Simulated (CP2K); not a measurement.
**CHF3 (trifluoromethane) at PM6**

Aim: the energy change on altering one bond length of CHF3 (trifluoromethane) at PM6, from 2 runs. 

The results are computed with CP2K 2026.2.

1 further run of the same task is left out (it didn't finish).

**Experimental background.**

NIST CCCBDB quotes, for the gas: dipole moment 1.65 D.

The runs below are set against these values where they give the same quantity.

## (1) The system as given

The species is CHF3 (5 atoms), meant as a singlet with charge 0. SMILES: `FC(F)F`. The shape is that of a PBE0-D4/def2-TZVP optimisation.

Bond lengths: F1–C2 1.331 Å, C2–F3 1.331 Å, C2–F4 1.331 Å, C2–H5 1.093 Å. Angles: F1–C2–F3 108.5°, F1–C2–F4 108.5°, F3–C2–F4 108.5°, F1–C2–H5 110.4°, F3–C2–H5 110.4°, F4–C2–H5 110.4°.

## (2) A single-point energy at PM6

Input file qs.inp:

```
&GLOBAL
  PROJECT qs
  RUN_TYPE ENERGY
  PRINT_LEVEL MEDIUM
&END

&FORCE_EVAL
  METHOD QUICKSTEP
  &DFT
    &QS
      METHOD PM6
      EPS_DEFAULT 1.0E-10
      &SE
        &COULOMB
          CUTOFF [angstrom] 50
          RC_RANGE [angstrom] 0
        &END
        &EXCHANGE
          CUTOFF [angstrom] 50
          RC_RANGE [angstrom] 0
        &END
      &END
    &END
    &POISSON
      PERIODIC NONE
      POISSON_SOLVER ANALYTIC
    &END
    &SCF
      SCF_GUESS ATOMIC
      EPS_SCF 1.0E-07
      MAX_SCF 100
      ADDED_MOS 8
      &DIAGONALIZATION
        ALGORITHM STANDARD
      &END
      &MIXING
        METHOD DIRECT_P_MIXING
        ALPHA 0.4
      &END
    &END
    &PRINT
      &MOMENTS
        PERIODIC F
        REFERENCE COM
        MAX_MOMENT 1
      &END
      &MO ON
        ENERGIES T
        OCCUPATION_NUMBERS T
        NDIGITS 6
        &EACH
          QS_SCF 0
        &END
        ADD_LAST NUMERIC
      &END
      &HIRSHFELD OFF
      &END
    &END
  &END
  &SUBSYS
    &CELL
      ABC 13.8 13.9 14.1
      PERIODIC NONE
    &END
    &COORD
      UNIT bohr
      F     -1.2635654    -0.6230427     2.0393735
      C      0.0368497     0.1065050     0.0128879
      F      1.9792047    -1.4622134    -0.2975752
      F     -1.4599457    -0.0663105    -2.0020137
      H      0.7074568     2.0450805     0.2473085
    &END
    &TOPOLOGY
      &CENTER_COORDINATES
      &END
    &END
  &END
&END
```

Started as:

```bash
$ OMP_NUM_THREADS=1 cp2k.psmp -i qs.inp -o qs.out
```

The log of the run:

```text
CP2K| version string:                                       CP2K version 2026.2
[...]
 GLOBAL| Method name                                                        CP2K
[...]
 GLOBAL| Run type                                                         ENERGY
[...]
 *** WARNING in qs_environment.F:2210 :: More added MOs requested than     ***
 *** available. The full set of unoccupied MOs will be used. Use           ***
 *** 'ADDED_MOS -1' to always use all available MOs and to get rid of this ***
[...]
                             - Atoms:                                          5
[...]
                             - Spherical basis functions:                     17
[...]
 Number of electrons:                                                         26
[...]
     1 P_Mix/Diag. 0.40E+00    0.0     0.76466443       -53.3015408082 -5.33E+01
[...]
    23 DIIS/Diag.  0.57E-07    0.0     0.00000005       -56.9617810527  0.00E+00
  *** SCF run converged in    23 steps ***
  Core-core repulsion energy [eV]:                           1757.36762084777592
  Core Hamiltonian energy [eV]:                             -2590.41057846797230
  Two-electron integral energy [eV]:                        -1433.93186351511918
  Electronic energy [eV]:                                   -3307.37651022553200
  Total energy [eV]:                                        -1550.00888937775585
  Atomic reference energy [eV]:                              1543.04858115895422
  Heat of formation [kcal/mol]:                              -160.50853332149669
[...]
 SE_DIPOLE| Moment [Debye]         -0.52445863      -1.51599799      -0.18338506
 SE_DIPOLE| Derivative [a.u.]       0.00000000       0.00000000       0.00000000
 ENERGY| Total FORCE_EVAL ( QS ) energy [hartree]            -56.961781052686064
[...]
```

Run time: 0.22 s. Hardware: 1 thread of Arm Neoverse V2, shared host.

## (3) The distorted shape, same level

Input file job.inp:

```
&GLOBAL
 PROJECT job
 RUN_TYPE ENERGY
 PRINT_LEVEL MEDIUM
&END
&FORCE_EVAL
 METHOD QUICKSTEP
 &DFT
  CHARGE 0
  MULTIPLICITY 1
  &QS
   METHOD PM6
   EPS_DEFAULT 1.0E-10
   &SE
    &COULOMB
     CUTOFF [angstrom] 50
     RC_RANGE [angstrom] 0
    &END
    &EXCHANGE
     CUTOFF [angstrom] 50
     RC_RANGE [angstrom] 0
    &END
   &END
  &END
  ! isolated system
  &POISSON
   PERIODIC NONE
   POISSON_SOLVER ANALYTIC
  &END
  ! self-consistent field
  &SCF
   SCF_GUESS ATOMIC
   EPS_SCF 1.0E-07
   MAX_SCF 100
   ADDED_MOS 8
   &DIAGONALIZATION
    ALGORITHM STANDARD
   &END
   &MIXING
    METHOD DIRECT_P_MIXING
    ALPHA 0.4
   &END
  &END
  &PRINT
   &MOMENTS
    PERIODIC F
    REFERENCE COM
    MAX_MOMENT 1
   &END
   &MO ON
    ENERGIES T
    OCCUPATION_NUMBERS T
    NDIGITS 6
    &EACH
     QS_SCF 0
    &END
    ADD_LAST NUMERIC
   &END
   &HIRSHFELD OFF
   &END
  &END
 &END
 &SUBSYS
  &CELL
   ABC [angstrom] 13.8 15.1 14.1
   PERIODIC NONE
  &END
  &COORD
   UNIT bohr
   F     -2.0682731    -2.9492729     1.7580765
   C     -0.7678581    -2.2197252    -0.2684091
   F      1.1744969    -3.7884436    -0.5788722
   F     -2.2646535    -2.3925407    -2.2833107
   H      0.7074568     2.0450805     0.2473085
  &END
  &TOPOLOGY
   &CENTER_COORDINATES
   &END
  &END
 &END
&END
```

Started as:

```bash
$ OMP_NUM_THREADS=1 cp2k.psmp job.inp > job.out
```

The log of the run:

```text
CP2K| version string:                                       CP2K version 2026.2
[...]
 GLOBAL| Method name                                                        CP2K
[...]
 GLOBAL| Run type                                                         ENERGY
[...]
 *** WARNING in qs_environment.F:2210 :: More added MOs requested than     ***
 *** available. The full set of unoccupied MOs will be used. Use           ***
 *** 'ADDED_MOS -1' to always use all available MOs and to get rid of this ***
[...]
                             - Atoms:                                          5
[...]
                             - Spherical basis functions:                     17
[...]
 Number of electrons:                                                         26
[...]
     1 P_Mix/Diag. 0.40E+00    0.0     0.93921783       -53.5033013546 -5.35E+01
[...]
    21 DIIS/Diag.  0.73E-07    0.0     0.00000010       -56.7649288503 -4.26E-14
  *** SCF run converged in    21 steps ***
  Core-core repulsion energy [eV]:                           1693.70182380123151
  Core Hamiltonian energy [eV]:                             -2594.88642267092382
  Two-electron integral energy [eV]:                        -1286.93533932980972
  Electronic energy [eV]:                                   -3238.35409233582868
  Total energy [eV]:                                        -1544.65226853459717
  Atomic reference energy [eV]:                              1543.04858115895422
  Heat of formation [kcal/mol]:                               -36.98191236349870
[...]
 SE_DIPOLE| Moment [Debye]         -1.40237922      -4.05389590      -0.49027439
 SE_DIPOLE| Derivative [a.u.]       0.00000000       0.00000000       0.00000000
 ENERGY| Total FORCE_EVAL ( QS ) energy [hartree]            -56.764928850262407
[...]
```

It took 0.22 s on 1 thread of Arm Neoverse V2, shared host.

## (4) Outcome

At PM6:

| quantity | value |
| --- | --- |
| first shape: total energy | -56.96178 Eh |
| first shape: dipole moment | 1.61 D |
| first shape: HOMO energy | -14.29 eV |
| first shape: LUMO energy | 1.75 eV |
| first shape: HOMO–LUMO gap | 16.04 eV |
| first shape: heat of formation | -160.5 kcal/mol |
| distorted shape: total energy | -56.76493 Eh |
| distorted shape: dipole moment | 4.32 D |
| distorted shape: HOMO energy | -9.70 eV |
| distorted shape: LUMO energy | -2.59 eV |
| distorted shape: HOMO–LUMO gap | 7.11 eV |
| distorted shape: heat of formation | -37.0 kcal/mol |
| energy change with the C2–H5 bond stretched from 1.093 to 2.404 Å | 5.357 eV |

One bond (distorted shape) is far stretched, which a spin-restricted single reference describes badly. With the C2–H5 bond stretched from 1.093 to 2.404 Å the energy rises by 5.36 eV (517 kJ/mol). The first shape isn't relaxed at this level, so the change isn't measured from a minimum. A restricted reference can't describe the breaking bond well at this length. Experiment gives 1.65 D for the dipole moment (NIST CCCBDB), so the computed value is 0.04 D (2.1 %) too low.
